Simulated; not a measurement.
Write the native input for the program that does the following.

| Item | Value |
| --- | --- |
| Task | relaxation of cell and atoms |
| Functional | PBE |
| Dispersion | D3(BJ) |
| Potentials or basis | built-in PAW |
| Cutoff | 420 eV (not typed: the program's choice for these potentials) |
| k mesh | 9 × 9 × 5 |
| Occupations | fermi-dirac, width 0.05 eV |
| Spin | collinear spin, ferromagnetic start |
| Starting moments | [0.0, 0.0, 3.0] μB |

The system is CrSe2.

```
CELL_PARAMETERS angstrom
3.52807 0.00000 0.00000
-1.76403 3.05539 0.00000
0.00000 0.00000 5.77303
ATOMIC_POSITIONS crystal
Se 0.33333 0.66667 0.24715
Se 0.66667 0.33333 0.75285
Cr 0.00000 0.00000 0.00000
```

The cell comes from a database or a generator and needn't be the stable form of this composition.

These files were run (other wordings do the same):

input.yaml

```yaml
crystal:
  lattice:
    - [3.5280658036, 0.0, 0.0]
    - [-1.7640329018, 3.0553946121, 0.0]
    - [0.0, 0.0, 5.7730268628]
  atoms:
    - { symbol: Se, position: [0.3333333333, 0.6666666667, 0.24714899] }
    - { symbol: Se, position: [0.6666666667, 0.3333333333, 0.75285101] }
    - { symbol: Cr, position: [0.0, 0.0, 0.0], spin: 3.0 }
hamiltonian:
  xc: pbe
  pseudopotentials: { kind: paw }
  dispersion: d3bj
magnetization:
  spin_polarized: true
kpoints:
  mp_grid: { grid: [9, 9, 5] }
scf:
  occupations: { method: fermi_dirac, width: 0.05 }
output:
  forces: true
  stress: true
  write_density: true
  write_potential: true
  elf: true
  volumetric_format: npy
relax:
  f_tol: 0.01
  max_steps: 40
  cell: { stress_tol: 0.05 }
```

Potentials or basis: built-in PAW.

Run with:

```console
$ dft run input.yaml --threads 2 --pin off --max-ram 5632MiB --backend cpu --events-out ev --progress --plain --runs-dir out
```

It gave:

- Relaxed volume: 19.56 Å³/atom
- Relaxed cell: a = 3.512 Å, b = 3.512 Å, c = 5.493 Å, α = 90.00°, β = 90.00°, γ = 120.00°
- Space group after relaxing (to 0.05 Å): P-3m1 (No. 164)
- Energy gained by relaxing: 15.2 meV/atom
- Ionic steps: 10
- Pressure after relaxing: 0.0 GPa
- Largest force after relaxing: 0.005 eV/Å
- Band gap on the k mesh: none (metal or under the smearing width)
- Net moment: 2.22 μB per cell
- Absolute moment: 3.11 μB per cell
- Site moments: Se -0.16; Cr +2.41 μB

Caveat: the plane-wave basis is chosen anew once the cell has moved, so the energies of steps on either side of that aren't comparable; a cell with one magnetic atom can't hold antiferromagnetic order, which such compounds often take.

Run time: 64 s on 2 threads of Intel(R) Xeon(R) Platinum 8259CL CPU @ 2.50GHz (Skylake/Cascade Lake), with other jobs on the host, peak memory 0.54 GiB.
